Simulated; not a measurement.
# PbS: one cell under several functionals

How much do pressure and electronic structure of PbS hang on the functional? The cell is held and solved under LDA, PBEsol, r²SCAN. Some runs scale the volume too.

Program: an electronic-structure code. Level of theory: DFT, scalar-relativistic, functionals as named in each step. These are calculated values, not measurements.

### Step 1. The starting structure

It takes space group Fm-3m (No. 225, cubic). Conventional cell: a = 5.930 Å, b = 5.930 Å, c = 5.930 Å, α = 90.00°, β = 90.00°, γ = 90.00°. Pb (site symmetry m-3m) is surrounded by 6 S at 2.96 Å. S (site symmetry m-3m) has 6 Pb at 2.96 Å as nearest neighbours.

Coordinates:

```cif
data_structure
_symmetry_space_group_name_H-M 'Fm-3m'
_symmetry_Int_Tables_number 225
_cell_length_a 5.9300
_cell_length_b 5.9300
_cell_length_c 5.9300
_cell_angle_alpha 90.000
_cell_angle_beta 90.000
_cell_angle_gamma 90.000
_cell_volume 208.53
loop_
_atom_site_label
_atom_site_type_symbol
_atom_site_symmetry_multiplicity
_atom_site_Wyckoff_symbol
_atom_site_fract_x
_atom_site_fract_y
_atom_site_fract_z
_atom_site_occupancy
Pb1 Pb 4 a 0.00000 0.00000 0.00000 1
S1 S 4 b 0.50000 0.00000 0.00000 1
```

The file gives the conventional cell by its symmetry; the runs use the cell typed in the input.

Atoms are numbered in the order of the input: Pb1, S2.

### Step 2. LDA, LAPW

The input, input.yaml:

```yaml
crystal:
  lattice:
    - [0.0, 2.965, 2.965]
    - [2.965, 0.0, 2.965]
    - [2.965, 2.965, 0.0]
  atoms:
    - { symbol: Pb, position: [0.0, 0.0, 0.0] }
    - { symbol: S, position: [0.5, 0.5, 0.5] }
kpoints:
  mp_grid: { grid: [8, 8, 8] }
  band_path:
    path:
      - [0.0, 0.0, 0.0]
      - [0.5, 0.0, 0.5]
      - [0.625, 0.25, 0.625]
      - [0.375, 0.375, 0.75]
      - [0.0, 0.0, 0.0]
      - [0.5, 0.5, 0.5]
      - [0.5, 0.25, 0.75]
      - [0.5, 0.0, 0.5]
    npoints: 5
scf:
  occupations: { method: fermi_dirac, width: 0.01 }
hamiltonian:
  xc: lda
  pseudopotentials: { kind: all_electron, lapw: { basis_error: 0.0005 } }
output:
  forces: true
  stress: true
  eigenvalues: true
```

Run with:

```console
> dft run input.yaml --threads 1 --pin off --max-ram 2048MiB --backend cpu --events-out ev --progress --plain --runs-dir out
```

### Step 3. LDA, PAW

input.yaml: that of step 2 with these lines changed.

```diff
@@ -25,3 +25,3 @@
   xc: lda
-  pseudopotentials: { kind: all_electron, lapw: { basis_error: 0.0005 } }
+  pseudopotentials: { kind: paw }
 output:
@@ -30 +30,6 @@
   eigenvalues: true
+  efg: { contact_densities: true }
+  write_density: true
+  write_potential: true
+  elf: true
+  volumetric_format: npy
```

### Step 4. LDA, LAPW, volume × 0.96

The input, input.yaml:

```yaml
crystal:
  lattice:
    - [0.0, 2.9249275202, 2.9249275202]
    - [2.9249275202, 0.0, 2.9249275202]
    - [2.9249275202, 2.9249275202, 0.0]
  atoms:
    - { symbol: Pb, position: [0.0, 0.0, 0.0] }
    - { symbol: S, position: [0.5, 0.5, 0.5] }
kpoints:
  mp_grid: { grid: [8, 8, 8] }
scf:
  occupations: { method: fermi_dirac, width: 0.01 }
hamiltonian:
  xc: lda
  pseudopotentials: { kind: all_electron, lapw: { basis_error: 0.0005 } }
output:
  forces: true
  stress: true
  eigenvalues: true
```

### Step 5. LDA, PAW, volume × 0.96

input.yaml: that of step 4 with these lines changed.

```diff
@@ -14,3 +14,3 @@
   xc: lda
-  pseudopotentials: { kind: all_electron, lapw: { basis_error: 0.0005 } }
+  pseudopotentials: { kind: paw }
 output:
@@ -19 +19,2 @@
   eigenvalues: true
+  efg: { contact_densities: true }
```

### Step 6. PBEsol, LAPW

The input, input.yaml:

```yaml
crystal:
  lattice:
    - [0.0, 2.965, 2.965]
    - [2.965, 0.0, 2.965]
    - [2.965, 2.965, 0.0]
  atoms:
    - { symbol: Pb, position: [0.0, 0.0, 0.0] }
    - { symbol: S, position: [0.5, 0.5, 0.5] }
kpoints:
  mp_grid: { grid: [8, 8, 8] }
  band_path:
    path:
      - [0.0, 0.0, 0.0]
      - [0.5, 0.0, 0.5]
      - [0.625, 0.25, 0.625]
      - [0.375, 0.375, 0.75]
      - [0.0, 0.0, 0.0]
      - [0.5, 0.5, 0.5]
      - [0.5, 0.25, 0.75]
      - [0.5, 0.0, 0.5]
    npoints: 5
scf:
  occupations: { method: fermi_dirac, width: 0.01 }
hamiltonian:
  xc: pbesol
  pseudopotentials: { kind: all_electron, lapw: { basis_error: 0.0005 } }
output:
  forces: true
  stress: true
  eigenvalues: true
```

### Step 7. PBEsol, PAW

input.yaml: that of step 6 with these lines changed.

```diff
@@ -25,3 +25,3 @@
   xc: pbesol
-  pseudopotentials: { kind: all_electron, lapw: { basis_error: 0.0005 } }
+  pseudopotentials: { kind: paw }
 output:
@@ -30 +30,6 @@
   eigenvalues: true
+  efg: { contact_densities: true }
+  write_density: true
+  write_potential: true
+  elf: true
+  volumetric_format: npy
```

### Step 8. r²SCAN, LAPW

input.yaml: that of step 7 with these lines changed.

```diff
@@ -24,4 +24,4 @@
 hamiltonian:
-  xc: pbesol
-  pseudopotentials: { kind: paw }
+  xc: r2scan
+  pseudopotentials: { kind: all_electron, lapw: { basis_error: 0.0005 } }
 output:
@@ -30,6 +30 @@
   eigenvalues: true
-  efg: { contact_densities: true }
-  write_density: true
-  write_potential: true
-  elf: true
-  volumetric_format: npy
```

### Step 9. r²SCAN, PAW

input.yaml: that of step 8 with these lines changed.

```diff
@@ -25,3 +25,3 @@
   xc: r2scan
-  pseudopotentials: { kind: all_electron, lapw: { basis_error: 0.0005 } }
+  pseudopotentials: { kind: paw }
 output:
@@ -30 +30,2 @@
   eigenvalues: true
+  efg: { contact_densities: true }
```

(Steps that only read results are left out.)

**Question.** What will these runs give? Wanted: pressure, LDA; pressure, PBEsol; pressure, r²SCAN; pressure, LDA, LAPW, volume × 0.96; gap, LDA; gap, PBEsol; gap, r²SCAN.

**Answer**, as computed:

```
                          quantity      value
              pressure, LDA (LAPW)  -2.53 GPa
           pressure, PBEsol (LAPW)  -0.80 GPa
           pressure, r²SCAN (LAPW)   1.36 GPa
pressure, LDA, LAPW, volume × 0.96  -0.13 GPa
                          gap, LDA    0.22 eV
                       gap, PBEsol    0.24 eV
                       gap, r²SCAN    0.61 eV
```

LAPW pressures run LDA (-2.5 GPa) < PBEsol (-0.8 GPa) < r²SCAN (1.4 GPa); a lower pressure means a smaller equilibrium volume. Gaps: LDA 0.22, PBEsol 0.24, r²SCAN 0.61 eV. These are Kohn-Sham gaps without spin-orbit coupling, though the cell holds Pb, where it can shift gaps by tenths of an eV. A straight line through the two LDA volumes puts zero pressure near 24.97 Å³/atom. Over the pairs set side by side here (LDA, LDA, PBEsol, r²SCAN), PAW stays within 0.01 GPa of LAPW. Spin-orbit coupling is left out, though the cell holds Pb; in elements this heavy it can shift bands and gaps by tenths of an eV.

Run times: 8 timed runs behind this (inputs of 2 atoms) took 3.3 to 14 s of wall time each (median 7.7 s), on one thread (processor not recorded). The program was a development build.
